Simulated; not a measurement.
## SiO2: opening a crack plane

SiO2, P3_121, a = 5.020 Å, c = 5.509 Å. The program: PBE, PAW, 420 eV, Γ-centred 5×5×2 mesh on 18 atoms, Gaussian smearing 0.05 eV; no spin polarisation. One cut on (001) per cell of 18 atoms is opened rigidly by x, between planes of Si and O that stand 0.71 Å apart; y is the energy per area (21.825 Å², 1 eV/Å² = 16.02 J/m²).

```
x (Å) y (J/m²)
 0.00     0.000
 0.25     0.548
 0.50         ?
 0.75     3.366
 1.00     4.828
 1.50     6.578
 2.00     7.062
 3.00     7.277
 4.50     7.353
 6.00     7.382
```

Task: Fit the universal binding curve y = W[1 − (1 + x/l) e^(−x/l)] to the other rows, give the peak stress, and predict the missing value.

Result: Least squares gives W = 7.45 J/m² and l = 0.458 Å. The stress dy/dx peaks at x = l with W/(e l) = 59.8 GPa, for rigid faces. At x = 0.50: x/l = 1.092, y = 2.220 J/m². The run gave 1.826 J/m², so the fit is 0.394 J/m² too high, 5.3 % of the span of the series, against an rms of 0.184 J/m² on the fitted rows. One length l has to serve both the bottom of the well and the tail, and here they ask for different ones.

Cost: 12 runs of about 5.8 core-minutes in all, on Intel Xeon 6975P-C (Granite Rapids) (shared hosts).

The misfit is systematic, not scattered: the fitted curve lies above the computed energies up to 0.75 Å, below them from 1.00 to 2.00 Å, and above them again from 3.00 Å. The computed rise is steepest between 0.50 and 0.75 Å, beyond the fitted l, so the peak stress is reasonable in size but is placed at too small an opening.

Bond geometry probably explains the slow start. The Si–O bonds crossing the cut are oblique to (001), so a small normal opening partly rotates them instead of stretching them; as they turn towards the normal, the resistance grows. The universal curve has no such delay. The slow final rise may reflect residual electrostatic attraction between unlike Si- and O-terminated faces, which a short-ranged exponential cannot follow.

W is thus a work of separation for this particular pair of faces, not twice the energy of an equilibrium quartz surface. Without a comparison cut elsewhere in the stacking, the curve does not identify the easiest (001) cleavage plane.
